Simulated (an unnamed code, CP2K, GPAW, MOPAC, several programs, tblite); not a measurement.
# What each method gives for GeI2 (P-3m1)

A 3-atom cell of GeI2 started from a crystallographic database, relaxed with r2SCAN+rVV10 in the unnamed code, was computed with several methods. Space group P-3m1 (No. 164), trigonal; conventional cell a = 4.224 Å, c = 6.883 Å, 35.46 Å³ an atom. Ge is surrounded by 6 I at 3.00 Å; I is surrounded by 3 Ge at 3.00 Å. No spin polarisation and no zero-point or thermal motion.

```yaml
crystal:
  lattice:
    - [4.22443, 0.00000, 0.00000]
    - [-2.11221, 3.65846, 0.00000]
    - [0.00000, 0.00000, 6.88331]
  atoms:
    - { symbol: Ge, position: [0.00000, 0.00000, 0.00000] }
    - { symbol: I, position: [0.33333, 0.66667, 0.25372] }
    - { symbol: I, position: [0.66667, 0.33333, 0.74628] }
```

Gaps and times are for a single point on this cell; volume and bulk modulus come from each method's own relaxation or energy curve at fixed shape, which is too stiff where a cell has free coordinates or axes. Times are rough, from shared hosts (Arm Neoverse N1), and each method has its own mesh and cell size. A double dagger marks a value from a curve with shape and coordinates held. A star marks a curve whose lowest point is an end point. PM6 (MOPAC), PM7 (MOPAC), GFN1-xTB (tblite), GFN2-xTB (tblite) treat a cluster of cells at its zone centre, which samples few k points: where these miss a band edge, the gap comes out too large for that reason alone. Gaps from k meshes are read at a limited set of points (mesh, symmetry points, PBE's band edges), so each method's own least gap may be somewhat smaller. xTB and the PM methods were fitted mostly to molecules, and can miss a solid's gap by electronvolts. Minimal bases can be far off for gaps. Curves at held shape can't give the bulk modulus of a layered or molecular crystal, so none is listed. GLLB-SC's gap includes the derivative discontinuity. d marks a direct gap, i an indirect one (no mark: not told apart), a dash a value that wasn't computed or didn't pass its checks.

| method | kind | gap (eV) | own volume (Å³/atom) | bulk modulus (GPa) | atoms computed | processor time |
| --- | --- | --- | --- | --- | --- | --- |
| light PBE (260 eV and a coarse mesh) | light plane-wave | 1.91 i | – | – | 3 | 3 s |
| GFN1-xTB (tblite) | tight binding | 1.08 | 34.00‡ | – | 54 | – |
| GFN2-xTB (tblite) | tight binding | 2.88 | 38.71*‡ | – | 54 | – |
| PBE/SZV (CP2K) | small basis | 2.59 d | – | – | 3 | – |
| PM7 (MOPAC) | semi-empirical | 6.74 | 35.70‡ | – | 54 | – |
| PM6 (MOPAC) | semi-empirical | 4.95 | – | – | 54 | – |
| PBE/DZVP (CP2K) | small basis | 1.95 i | 37.64‡ | – | 3 | – |
| PBE/single zeta (GPAW) | small basis | 1.85 d | – | – | 3 | – |
| PBE | semilocal | 1.92 i | – | – | 3 | 23 s |
| GLLB-SC (GPAW) | model potential | 3.06 | – | – | 3 | – |
| r2SCAN | semilocal | 2.22 i | – | – | 3 | 61 s |

Against r2SCAN (2.22 eV) and with closed or daggered gaps left aside, the nearest gap at the points sampled is that of PBE/DZVP (CP2K) (-0.27 eV) and the farthest that of PM7 (MOPAC) (+4.52 eV). r2SCAN is only a yardstick of convenience: semilocal gaps usually lie below measured ones, which GLLB-SC and hybrids aim to mend.

No spin-orbit coupling is included; it can move band edges with weight on the heavy atoms by tenths of an eV.
